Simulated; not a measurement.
# SiTe2: the effect of functional

SiTe2:

```
Te Si
1.0
     3.82564    0.00000    0.00000
    -1.91282    3.31310    0.00000
     0.00000    0.00000    7.12597
Te Si
2 1
Direct
  0.66667 0.33333 0.22659
  0.33333 0.66667 0.77341
  0.00000 0.00000 0.00000
```

The cell comes from a database or a generator and needn't be the stable form of this composition.

The cell isn't the ideal one: volume scaled by 1.02.

Alike in all runs:

- Program: an electronic-structure code
- Task: single point
- Potentials or basis: built-in PAW
- k mesh: 8 × 8 × 4
- Occupations: fermi-dirac, width 0.05 eV
- Spin: no spin polarisation

Question: One run gave: pressure -1.1 GPa; largest force 0.10 eV/Å. Which functional did it use?
A. r2SCAN
B. PBEsol
C. LDA

Answer: A.

```csv
functional,cutoff,pressure (GPa),largest force (eV/Å)
LDA,420 eV (not typed: the program's choice for these potentials),-3.5,0.15
PBEsol,420 eV (not typed: the program's choice for these potentials),-2.5,0.07
r2SCAN,500 eV (not typed: the program's choice for these potentials),-1.1,0.10
```

Caveats: the PAW data sets come from PBE, with cores solved anew for the run's functional, which leaves a small shift of forces and pressure; this functional lacks dispersion, which binds the layers, so the pressure and a relaxed spacing across them are unreliable (some runs).

Runs at the PBE level aren't shown here.

Wall times with 3 atoms in the input: PBEsol single point, 2.8 s; LDA single point, 2.8 s; r2SCAN single point, 7.1 s. They ran on one thread of Intel Xeon at 2.3 GHz. Launch command: `dft run input.yaml --threads 1 --pin off --max-ram 3584MiB --backend cpu --events-out ev --progress --plain --runs-dir out`. This isn't a like-for-like benchmark. The hosts were shared, and the program was a development build.
